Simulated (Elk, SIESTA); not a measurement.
Given: the input of a run of SIESTA 5.4.2 on PdRh. Atoms were shifted at random by some hundredths of an Å from the given cell, which wasn't relaxed again for these runs. The cell comes from a database or a generator and needn't be the stable form of this composition.

File PdRh.fdf:

```
SystemName                      PdRh
SystemLabel                     PdRh
NumberOfSpecies                 2
NumberOfAtoms                   2
%block ChemicalSpeciesLabel
  1  46 Pd
  2  45 Rh
%endblock ChemicalSpeciesLabel

LatticeConstant                 1.0 Ang
%block LatticeVectors
     1.3792149729     0.7962901359     4.4952460509
    -1.3792149729     0.7962901359     4.4952460509
     0.0000000000    -1.5925802718     4.4952460509
%endblock LatticeVectors
AtomicCoordinatesFormat         Fractional
%block AtomicCoordinatesAndAtomicSpecies
     0.0068370000    -0.0015940000    -0.0100570000  1  Pd
     0.5187270000     0.4880090000     0.4952260000  2  Rh
%endblock AtomicCoordinatesAndAtomicSpecies

%block kgrid.MonkhorstPack
   11   0   0  0.0
    0  11   0  0.0
    0   0  11  0.0
%endblock kgrid.MonkhorstPack
XC.Functional                   GGA
XC.Authors                      PBEsol
PAO.BasisSize                   DZP
PAO.EnergyShift                 0.003 Ry
Mesh.Cutoff                     800 Ry
OccupationFunction              FD
ElectronicTemperature           0.05 eV
MaxSCFIterations                120
SCF.MustConverge                false
SCF.Mixer.Method                Pulay
SCF.Mixer.Weight                0.25
SCF.Mixer.History               8
SCF.DM.Tolerance                5.0e-05
SCF.H.Tolerance                 1.0e-03 eV
WriteForces                     true
Charge.Mulliken                 end
%block PAO.Basis
  Pd 5
  n=4 0 2
    2.827 0.000
  n=5 0 2
    8.651 0.000
  n=4 1 2
    3.241 0.000
  n=5 1 1
    8.651
  n=4 2 2
    5.842 0.000
  Rh 5
  n=4 0 2
    2.902 0.000
  n=5 0 2
    8.361 0.000
  n=4 1 2
    3.313 0.000
  n=5 1 1
    8.361
  n=4 2 2
    5.613 0.000
%endblock PAO.Basis
```

Potentials or basis: PseudoDojo 0.4 standard (PBEsol files), converted to PSML, two zetas on semicore shells, DZP (energy shift 0.003 Ry; two zetas on semicore shells).

The run is started by

```sh
$ siesta PdRh.fdf > PdRh.out 2>&1
```

Question: Set up the same calculation for Elk 11.2.3 (patched build). Potentials or basis there: all-electron APW+lo.

Answer: As run (cutoffs and basis follow the program's own potentials, and thresholds, step limits or extra output files can differ):

elk.in

```
tasks
  0

xctype
  22

rgkmax
  8.0

gmaxvr
  14.0

lmaxapw
  10

lmaxo
  10

nrmtscf
  1.5

nempty
  8

epspot
  1e-06

epsengy
  1e-05

maxscl
  120

stype
  3

swidth
  0.001837466

tforce
  .true.

sppath
  './'

avec
  2.60633856576 1.50477027259 8.49478389901
  -2.60633856576 1.50477027259 8.49478389901
  0.00000000000 -3.00954054518 8.49478389901

atoms
  2
  'Pd.in'
  1
  0.0068370000 -0.0015940000 -0.0100570000   0.000 0.000 0.000
  'Rh.in'
  1
  0.5187270000 0.4880090000 0.4952260000   0.000 0.000 0.000

ngridk
  11 11 11
```

File Pd.in:

```
 'Pd'                                       : spsymb
 'palladium'                                : spname
  -46.0000                                  : spzn
   193991.7927                              : spmass
  0.294884E-06    2.4000    40.2224    500    : rminsp, rmt, rmaxsp, nrmt
  14                                        : nstsp
   1   0   1   2.00000  T                   : nsp, lsp, ksp, occsp, spcore
   2   0   1   2.00000  T
   2   1   1   2.00000  T
   2   1   2   4.00000  T
   3   0   1   2.00000  T
   3   1   1   2.00000  T
   3   1   2   4.00000  T
   3   2   2   4.00000  T
   3   2   3   6.00000  T
   4   0   1   2.00000  F
   4   1   1   2.00000  F
   4   1   2   4.00000  F
   4   2   2   4.00000  F
   4   2   3   6.00000  F
   1                                        : apword
    0.1500   0  F                           : apwe0, apwdm, apwve
   0                                        : nlx
   6                                        : nlorb
   0   2                                    : lorbl, lorbord
    0.1500   0  F                           : lorbe0, lorbdm, lorbve
    0.1500   1  F
   1   2                                    : lorbl, lorbord
    0.1500   0  F                           : lorbe0, lorbdm, lorbve
    0.1500   1  F
   2   2                                    : lorbl, lorbord
    0.1500   0  F                           : lorbe0, lorbdm, lorbve
    0.1500   1  F
   0   2                                    : lorbl, lorbord
    0.1500   0  F                           : lorbe0, lorbdm, lorbve
   -3.1379   0  T
   1   2                                    : lorbl, lorbord
    0.1500   0  F                           : lorbe0, lorbdm, lorbve
   -1.8352   0  T
   2   2                                    : lorbl, lorbord
    0.1500   0  F                           : lorbe0, lorbdm, lorbve
   -0.1522   0  T
```

Contents of Rh.in:

```
 'Rh'                                       : spsymb
 'rhodium'                                  : spname
  -45.0000                                  : spzn
   187585.2511                              : spmass
  0.298142E-06    2.4000    45.1320    600    : rminsp, rmt, rmaxsp, nrmt
  15                                        : nstsp
   1   0   1   2.00000  T                   : nsp, lsp, ksp, occsp, spcore
   2   0   1   2.00000  T
   2   1   1   2.00000  T
   2   1   2   4.00000  T
   3   0   1   2.00000  T
   3   1   1   2.00000  T
   3   1   2   4.00000  T
   3   2   2   4.00000  T
   3   2   3   6.00000  T
   4   0   1   2.00000  F
   4   1   1   2.00000  F
   4   1   2   4.00000  F
   4   2   2   4.00000  F
   4   2   3   4.00000  F
   5   0   1   1.00000  F
   1                                        : apword
    0.1500   0  F                           : apwe0, apwdm, apwve
   0                                        : nlx
   6                                        : nlorb
   0   2                                    : lorbl, lorbord
    0.1500   0  F                           : lorbe0, lorbdm, lorbve
    0.1500   1  F
   1   2                                    : lorbl, lorbord
    0.1500   0  F                           : lorbe0, lorbdm, lorbve
    0.1500   1  F
   2   2                                    : lorbl, lorbord
    0.1500   0  F                           : lorbe0, lorbdm, lorbve
    0.1500   1  F
   0   2                                    : lorbl, lorbord
    0.1500   0  F                           : lorbe0, lorbdm, lorbve
   -3.0301   0  T
   1   2                                    : lorbl, lorbord
    0.1500   0  F                           : lorbe0, lorbdm, lorbve
   -1.8089   0  T
   2   2                                    : lorbl, lorbord
    0.1500   0  F                           : lorbe0, lorbdm, lorbve
   -0.2190   0  T
```

Potentials or basis: APW+lo.

Launch:

```sh
$ OMP_NUM_THREADS=2 elk
```

Both were run:

|  | SIESTA | Elk |
| --- | --- | --- |
| Largest force | 0.331 eV/Å | 0.302 eV/Å |

Wall times with 2 atoms in the input: PBEsol single point in SIESTA, 4.2 min on one thread of Intel Xeon Platinum 8488C (Sapphire Rapids). The times give a sense of scale. The hosts were shared, so the times are rough.
